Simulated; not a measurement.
# TaS2: response to strain

TaS2 is deformed so: equal xx and yy strain of +2 %. What stress and forces result, by LAPW, PAW and all-electron datasets made for the crystal?

Method: DFT PBEsol, scalar-relativistic.

### Step 1. The system as given

Symmetry: P-3m1, No. 164, trigonal system. Conventional cell: a = 3.350 Å, b = 3.350 Å, c = 5.860 Å, α = 90.00°, β = 90.00°, γ = 120.00°. Around Ta (site symmetry -3m) lie 6 S at 2.43 Å. S (site symmetry 3m) has 3 Ta at 2.43 Å as nearest neighbours.

As a file:

```
Ta S
1.0
     3.35000    0.00000    0.00000
    -1.67500    2.90119    0.00000
     0.00000    0.00000    5.86000
Ta S
1 2
Direct
  0.00000 0.00000 0.00000
  0.33333 0.66667 0.25000
  0.66667 0.33333 0.75000
```

Atoms are numbered in the order of the input: Ta1, S2, S3.

### Step 2. The deformed structure

Space group P-3m1 before, P-3m1 after.

### Step 3. Full-potential LAPW

Input file input.yaml:

```yaml
crystal:
  lattice:
    - [3.417002163, 0.0, 0.0]
    - [-1.7085010815, 2.959210678, 0.0]
    - [0.0, 0.0, 5.86]
  atoms:
    - { symbol: Ta, position: [0.0, 0.0, 0.0] }
    - { symbol: S, position: [0.3333333333, 0.6666666667, 0.25] }
    - { symbol: S, position: [0.6666666667, 0.3333333333, 0.75] }
kpoints:
  mp_grid: { grid: [8, 8, 4] }
  band_path:
    path:
      - [0.0, 0.0, 0.0]
      - [0.5, 0.0, 0.0]
      - [0.3333333333, 0.3333333333, 0.0]
      - [0.0, 0.0, 0.0]
      - [0.0, 0.0, 0.5]
      - [0.5, 0.0, 0.5]
      - [0.3333333333, 0.3333333333, 0.5]
      - [0.0, 0.0, 0.5]
      - [0.5, 0.0, 0.5]
    npoints: 5
scf:
  occupations: { method: fermi_dirac, width: 0.02 }
hamiltonian:
  xc: pbesol
  pseudopotentials: { kind: all_electron, lapw: { basis_error: 0.001 } }
output:
  forces: true
  stress: true
  eigenvalues: true
```

Command:

```console
dft run input.yaml --threads 1 --pin off --max-ram 4096MiB --backend cpu --events-out ev --progress --plain --runs-dir out
```

What it wrote:

```text
LAPW: plane waves up to 8.466 Å⁻¹, error target 1.0e-3 eV per atom; small_component_spin mean_spin; S in spheres of 1.050 Å, 14 of its electrons in bands, Dirac shells []; Ta in spheres of 1.408 Å, 43 of its electrons in bands, Dirac shells []
Engine: dft
Pseudopotentials: kind: all_electron
Pseudopotential: Ta, LAPW, valence charge 43, Koelling and Harmon's equation, gaussian nucleus
Pseudopotential: S, LAPW, valence charge 14, Koelling and Harmon's equation, gaussian nucleus
Functional definition: PBEsol
  exchange = pbesol_x
  correlation = pbesol_c
Crystal: 3 atoms, lattice volume = 59.254 Å³
Basis set: ecut = 273.0702876455074 eV, 597 PW (Γ), exchange–correlation at level 2
Bands: 43, of which v1, the nominal top of the filled ones, is band 36 counted from 1 (35 counted from 0)
Symmetry: 12 space group operations
Space group: P-3m1 (ITA 164), of the structure as read, at distance tolerance 3.9e-5 Å
k-points: 35 of 256
Non-local potential: Ta, projectors of the file, none
Non-local potential: S, projectors of the file, none
Initial density: superposition of atomic densities (chi_scale 0.1, normalization cell, long waves kept (reshape's long-wave potential 0.17 eV rms))
Initial wavefunctions: plane waves of lowest kinetic energy (no species holds an atomic orbital)
Functional: x = pbesol(κ = 0.804, μ = 0.12345679012345678), c = pbesol(β = 0.046)
iter 1 solved again at ethr=1.92e-3 eV; its pass at ethr=1.00e-1 eV (dr2=1.36e0 eV) is discarded
SCF iter   1: F=—  HF=-446138.186436 eV  |F-HF|=—  |Δ(HF+E_count)|=         —  Δρ=4.28e-2  dr2=1.36e0  ethr=1.92e-3  ⟨swp⟩=2.0  Hψ=9686  notcnv=0
preconditioner: auto → LDOS  [insulator: Δε(μ)=0.076 eV  Ē_g=16.735 eV  σ=0.020 eV  W_gap=0.70  n_scr=22 (ndim 8)  ℏωp=26.9 eV  f_vac=0.137  D(μ)=2.33/eV (n_scr^D=22)  ε∞_Penn≈3.6  β→1.0]
SCF iter   2: F=—  HF=-446137.778496 eV  |F-HF|=—  |Δ(HF+E_count)|=   4.08e-1  Δρ=2.13e-2  dr2=3.61e-1  ethr=1.92e-3  ⟨swp⟩=3.0  Hψ=4910  notcnv=0
SCF iter   3: F=—  HF=-446137.695547 eV  |F-HF|=—  |Δ(HF+E_count)|=   8.29e-2  Δρ=9.91e-3  dr2=1.04e-1  ethr=5.08e-4  ⟨swp⟩=3.0  Hψ=5003  notcnv=0
SCF iter   4: F=—  HF=-446137.627814 eV  |F-HF|=—  |Δ(HF+E_count)|=   6.77e-2  Δρ=7.15e-3  dr2=4.16e-2  ethr=1.46e-4  ⟨swp⟩=2.0  Hψ=4515  notcnv=0
SCF iter   5: F=—  HF=-446137.610453 eV  |F-HF|=—  |Δ(HF+E_count)|=         —  Δρ=2.06e-3  dr2=4.59e-3  ethr=5.86e-5  ⟨swp⟩=2.0  Hψ=4274  notcnv=0
the basis was enlarged: its passes take 402.5 KiB over the memory plan, 1 of 1 planned eigensolver slots
iter 6 solved again at ethr=3.66e-7 eV; its pass at ethr=6.47e-6 eV (dr2=2.60e-4 eV) is discarded
SCF iter   6: F=—  HF=-446137.609457 eV  |F-HF|=—  |Δ(HF+E_count)|=   9.96e-4  Δρ=4.51e-4  dr2=2.60e-4  ethr=3.66e-7  ⟨swp⟩=2.0  Hψ=7339  notcnv=0
SCF iter   7: F=—  HF=-446137.609416 eV  |F-HF|=—  |Δ(HF+E_count)|=   4.14e-5  Δρ=7.64e-5  dr2=6.14e-6  ethr=3.66e-7  ⟨swp⟩=2.0  Hψ=4264  notcnv=0
SCF iter   8: F=-446137.609415 eV  HF=-446137.609415 eV  |F-HF|=8.31e-8  |Δ(HF+E_count)|=   5.61e-7  Δρ=1.42e-5  dr2=7.68e-8  ethr=8.65e-9  ⟨swp⟩=2.1  Hψ=4266  notcnv=0
SCF 1 converged in 8 iterations: F = -446137.609415 eV  dr2 = 7.68e-8
NSCF: frozen V_eff on 41 k-points
SCF converged after 8 iterations
Free energy (F): -446137.609415 eV
Harris-Foulkes:  -446137.609415 eV  (|F-HF|=8.31e-8)
Internal energy: -446137.603607 eV  (E = F + TS)
E sigma→0 (E₀):  -446137.606511 eV
Entropy (-TS):   -0.005808 eV (-1.936 meV/atom)
Fermi energy:    12.483867 eV
--- Per-component energies (eV) ---
  E_band       = -7033.657884
  E_kinetic    = 495535.810056
  E_xc         = -9857.257968
  E_electrostatic = -931816.155695  (all electrons and nuclei)
  E_smearing   = -0.005808  (= −TS)
  E_closure    = 0.000000  (closes the sum)
  E_atoms      = -446115.236460  (free atoms, spherical and without spin; not in F)
  Σ components = -446137.609415   (vs F -446137.609415, Δ=0.00e0)
  Basis errors (estimates in eV, not in F): energy 5.0e-4 per atom: plane waves 4.5e-4 (2.6e-4 summed), levels above the bands 1.6e-180, relativity 2.0e-8, radial functions 5.4e-5, core shells 2.2e-8; eigenvalues (radial functions only) 1.7e-6; not estimated: angular momenta, meshes, grids; target (lapw.basis_error) 1.0e-3; muffin-tin radii S 1.050 Å, Ta 1.408 Å
--- Forces (eV/Å), atoms counted from 1 ---
  atom   1  Ta     0.00000000     0.00000000     0.00000000
  atom   2  S      0.00000000     0.00000000     0.43379490
  atom   3  S     -0.00000000    -0.00000000    -0.43379490
  max |Σ_I F_I| component: 0.00e0 eV/Å
--- Stress (GPa, compression-positive) ---
       -3.273270       0.000000      -0.000000
        0.000000      -3.273270       0.000000
       -0.000000      -0.000000       3.147597
  P = ⅓ Tr σ = -1.1330 GPa (-11.330 kbar)
--- Band table (eV; the first three rows and the last of 35) ---
  k-point 0: bands = ["-383.3268", "-383.3268", "-383.2986", "-205.1132", "-205.1132", "-205.0902", "-205.0812", "-205.0812", "-192.9903", "-192.9903", "-138.0480", "-138.0480", "-138.0480", "-138.0480", "-138.0360", "-138.0360", "-56.3289", "-22.8027", "-22.7979", "-22.7979", "-8.2095", "-8.1824", "-8.1619", "-8.1619", "-8.1549", "-8.1443", "-8.1443", "-2.4444", "-0.4322", "5.6932", "8.2323", "8.2323", "11.2299", "11.5814", "11.5814", "12.4425", "12.4425", "12.8283", "16.3863", "16.3863", "17.3887", "17.4993", "21.1481"]
  k-point 1: bands = ["-383.3268", "-383.3268", "-383.2986", "-205.1132", "-205.1132", "-205.0902", "-205.0812", "-205.0812", "-192.9903", "-192.9903", "-138.0480", "-138.0480", "-138.0480", "-138.0480", "-138.0360", "-138.0360", "-56.3289", "-22.8027", "-22.7979", "-22.7979", "-8.2096", "-8.1824", "-8.1619", "-8.1619", "-8.1549", "-8.1443", "-8.1443", "-2.3273", "-0.6645", "6.2050", "8.2476", "8.2476", "10.1078", "11.5089", "11.5089", "12.4274", "12.4274", "13.3706", "16.5911", "16.5911", "17.4792", "18.2825", "21.2633"]
  k-point 2: bands = ["-383.3268", "-383.3268", "-383.2986", "-205.1132", "-205.1132", "-205.0902", "-205.0812", "-205.0812", "-192.9903", "-192.9903", "-138.0480", "-138.0480", "-138.0480", "-138.0480", "-138.0360", "-138.0360", "-56.3289", "-22.8028", "-22.7979", "-22.7979", "-8.2096", "-8.1824", "-8.1619", "-8.1619", "-8.1549", "-8.1443", "-8.1443", "-2.1763", "-0.9218", "6.9476", "8.2633", "8.2633", "9.0263", "11.4391", "11.4391", "12.4117", "12.4117", "13.6251", "16.8110", "16.8110", "17.7333", "19.1648", "21.3226"]
  k-point 34: bands = ["-383.3268", "-383.3268", "-383.2986", "-205.1132", "-205.1132", "-205.0902", "-205.0812", "-205.0812", "-192.9903", "-192.9903", "-138.0480", "-138.0480", "-138.0480", "-138.0480", "-138.0360", "-138.0360", "-56.3180", "-22.9978", "-22.9317", "-22.7505", "-8.1988", "-8.1911", "-8.1629", "-8.1587", "-8.1499", "-8.1479", "-8.1460", "-0.5592", "-0.2851", "6.4672", "7.0814", "7.7358", "8.5729", "8.9228", "9.4184", "12.9989", "14.1610", "14.1977", "16.6323", "17.9474", "19.0337", "19.7082", "20.8303"]
```

It took 48 s on 1 thread of Arm Neoverse N1, shared host; peak memory 0.39 GiB.

Result: pressure -1.13 GPa; no gap; largest force 0.434 eV/Å.

### Step 4. Frozen-core PAW

Input file input.yaml:

```yaml
crystal:
  lattice:
    - [3.417002163, 0.0, 0.0]
    - [-1.7085010815, 2.959210678, 0.0]
    - [0.0, 0.0, 5.86]
  atoms:
    - { symbol: Ta, position: [0.0, 0.0, 0.0] }
    - { symbol: S, position: [0.3333333333, 0.6666666667, 0.25] }
    - { symbol: S, position: [0.6666666667, 0.3333333333, 0.75] }
kpoints:
  mp_grid: { grid: [8, 8, 4] }
scf:
  occupations: { method: fermi_dirac, width: 0.02 }
hamiltonian:
  xc: pbesol
  pseudopotentials: { kind: paw }
output:
  forces: true
  stress: true
  eigenvalues: true
  efg: { contact_densities: true }
```

Command:

```console
dft run input.yaml --threads 1 --pin off --max-ram 4096MiB --backend cpu --events-out ev --progress --plain --runs-dir out
```

What it wrote:

```text
Ta: output.efg is read without spin–orbit coupling, which moves field gradients at and beside such atoms by some per cent and up to a factor of two; PAW files take it under magnetization.noncollinear and magnetization.spin_orbit
Engine: dft
Pseudopotentials: kind: paw
Pseudopotential: Ta, paw, valence charge 13, recommended cutoff 420 eV (normal)
Pseudopotential: S, paw, valence charge 6, recommended cutoff 420 eV (normal)
Functional definition: PBEsol
  exchange = pbesol_x
  correlation = pbesol_c
Crystal: 3 atoms, lattice volume = 59.254 Å³
Basis set: ecut = 420 eV, 1135 PW (Γ), exchange–correlation on 48×48×80 points (8 copies of the dense FFT grid, shifted against one another)
Bands: 17, of which v1, the nominal top of the filled ones, is band 13 counted from 1 (12 counted from 0)
Symmetry: 12 space group operations
Space group: P-3m1 (ITA 164), of the structure as read, at distance tolerance 3.9e-5 Å
k-points: 35 of 256
Non-local potential: Ta, projectors of the file, l = 0: 3, l = 1: 2, l = 2: 2, l = 3: 1
Non-local potential: S, projectors of the file, l = 0: 2, l = 1: 2, l = 2: 2
PAW form: soft (Blöchl's): semilocal exchange-correlation on the pseudo side does not see the compensation charge
PAW frozen core: Ta, regenerated for the run's functional, and the local potential with it (the file was generated under x = pbe(κ = 0.804, μ = 0.2195149727645171), c = pbe(β = 0.06672455060314922))
PAW frozen core: S, regenerated for the run's functional, and the local potential with it (the file was generated under x = pbe(κ = 0.804, μ = 0.2195149727645171), c = pbe(β = 0.06672455060314922))
PAW one-centre angular grid: Ta, 590 points (default); XC on 64 Gauss nodes
PAW one-centre angular grid: S, 110 points (default); XC on 64 Gauss nodes
Initial density: superposition of atomic densities (neutral atoms: chi_scale 0, normalization atom), corrected by the library's trained network
Initial wavefunctions: pseudopotential atomic-orbital guess
Functional: x = pbesol(κ = 0.804, μ = 0.12345679012345678), c = pbesol(β = 0.046)
SCF iter   1: F=—  HF=-11579.497941 eV  |F-HF|=—  |Δ(HF+E_count)|=         —  Δρ=6.79e-3  dr2=5.60e-2  ethr=1.77e-3  ⟨swp⟩=6.1  Hψ=3490  notcnv=0
preconditioner: auto → LDOS  [metal: Δε(μ)=0.016 eV  Ē_g=8.668 eV  σ=0.020 eV  W_gap=0.19  n_scr=10 (ndim 8)  ℏωp=19.9 eV  f_vac=0.013  D(μ)=4.65/eV (n_scr^D=42)  β→1.0]
SCF iter   2: F=—  HF=-11579.489038 eV  |F-HF|=—  |Δ(HF+E_count)|=   8.90e-3  Δρ=3.43e-3  dr2=1.15e-2  ethr=2.24e-4  ⟨swp⟩=2.8  Hψ=1218  notcnv=0  defer=5
SCF iter   3: F=—  HF=-11579.488091 eV  |F-HF|=—  |Δ(HF+E_count)|=   9.47e-4  Δρ=2.03e-3  dr2=3.85e-3  ethr=4.61e-5  ⟨swp⟩=2.2  Hψ=933  notcnv=0  defer=5
SCF iter   4: F=—  HF=-11579.487310 eV  |F-HF|=—  |Δ(HF+E_count)|=   7.80e-4  Δρ=7.09e-4  dr2=6.77e-4  ethr=1.54e-5  ⟨swp⟩=2.0  Hψ=984  notcnv=0  defer=5
SCF iter   5: F=—  HF=-11579.487200 eV  |F-HF|=—  |Δ(HF+E_count)|=   1.10e-4  Δρ=1.78e-4  dr2=2.06e-5  ethr=2.71e-6  ⟨swp⟩=2.0  Hψ=759  notcnv=0  defer=5
SCF iter   6: F=—  HF=-11579.487238 eV  |F-HF|=—  |Δ(HF+E_count)|=   3.79e-5  Δρ=2.38e-5  dr2=3.25e-7  ethr=8.26e-8  ⟨swp⟩=2.4  Hψ=932  notcnv=0  defer=5
SCF iter   7: F=-11579.487238 eV  HF=-11579.487238 eV  |F-HF|=2.17e-9  |Δ(HF+E_count)|=   1.53e-7  Δρ=3.49e-6  dr2=9.03e-9  ethr=4.00e-10  ⟨swp⟩=7.0  Hψ=2827  notcnv=0
SCF 1 converged in 7 iterations: F = -11579.487238 eV  dr2 = 9.03e-9
SCF converged after 7 iterations
Free energy (F): -11579.487238 eV
Harris-Foulkes:  -11579.487238 eV  (|F-HF|=2.17e-9)
Internal energy: -11579.481436 eV  (E = F + TS)
E sigma→0 (E₀):  -11579.484337 eV
Entropy (-TS):   -0.005802 eV (-1.934 meV/atom)
Fermi energy:    10.032986 eV
--- Per-component energies (eV) ---
  E_band       = -201.325642
  E_kinetic    = 579.628317
  E_local      = -1423.600446  (includes V_loc(G=0)·N_el)
  E_nonlocal   = 74.088124
  E_hartree    = 536.278003
  E_xc         = -409.470743
  E_vxc        = -378.849656  (∫ρ·V_xc dr)
  E_paw        = -9440.820259  (= ΣΔE_a)
  E_vpaw       = -125.144821  (= ΣTr[D̂ρ^β])
  E_aug_tail   = 0.000132  (compensation charges beyond the density's cutoff)
  E_ewald      = -1495.922109
  E_core_change = 0.337545  (= ΣΔE_core)
  E_smearing   = -0.005802  (= −TS)
  E_closure    = 0.000000  (closes the sum)
  Σ components = -11579.487238   (vs F -11579.487238, Δ=0.00e0)
--- Forces (eV/Å), atoms counted from 1 ---
  atom   1  Ta     0.00000000     0.00000000     0.00000000
  atom   2  S      0.00000000    -0.00000000     0.43488350
  atom   3  S     -0.00000000     0.00000000    -0.43488350
  max |Σ_I F_I| component: 1.08e-19 eV/Å
--- Stress (GPa, compression-positive) ---
       -3.292901       0.000000      -0.000000
        0.000000      -3.292901       0.000000
       -0.000000      -0.000000       3.145236
  P = ⅓ Tr σ = -1.1469 GPa (-11.469 kbar)
--- PAW observables at the nuclei: V_zz in 10²¹ V/m², potentials from the cell's mean, atoms counted from 1 ---
  atom   1  Ta V_zz =   -16.210066   η = 0.0000   by run symmetry: allowed
            electrostatic potential = -14487.580554 V   contact ρ = 8144164.469234 e/Å³
  atom   2  S  V_zz =    -1.607338   η = 0.0000   by run symmetry: allowed
            electrostatic potential = -1636.933097 V   contact ρ = 19702.199050 e/Å³
  atom   3  S  V_zz =    -1.607338   η = 0.0000   by run symmetry: allowed
            electrostatic potential = -1636.933097 V   contact ρ = 19702.199050 e/Å³
--- Band table (eV; the first three rows and the last of 35) ---
  k-point 0: bands = ["-58.7866", "-25.2517", "-25.2517", "-25.2495", "-4.8961", "-2.8945", "3.2434", "5.7791", "5.7791", "8.7772", "9.1285", "9.1285", "9.9905", "9.9905", "10.3791", "13.9362", "13.9362"]
  k-point 1: bands = ["-58.7866", "-25.2517", "-25.2517", "-25.2496", "-4.7792", "-3.1257", "3.7550", "5.7945", "5.7945", "7.6536", "9.0559", "9.0559", "9.9753", "9.9753", "10.9229", "14.1410", "14.1410"]
  k-point 2: bands = ["-58.7866", "-25.2517", "-25.2517", "-25.2497", "-4.6284", "-3.3823", "4.4987", "5.8102", "5.8102", "6.5699", "8.9862", "8.9862", "9.9597", "9.9597", "11.1784", "14.3608", "14.3608"]
  k-point 34: bands = ["-58.7757", "-25.4514", "-25.3853", "-25.1974", "-3.0161", "-2.7456", "4.0148", "4.6277", "5.2828", "6.1211", "6.4736", "6.9680", "10.5472", "11.7089", "11.7450", "14.1806", "15.4949"]
```

It took 6.2 s on 1 thread of Arm Neoverse N1, shared host; peak memory 0.38 GiB.

In short: pressure -1.15 GPa; no gap; largest force 0.435 eV/Å; Vzz Ta1 -16.21 (η = 0.00), S2 -1.61 (η = 0.00) (10²¹ V/m²).

(Part 1 of 2 ends here.)
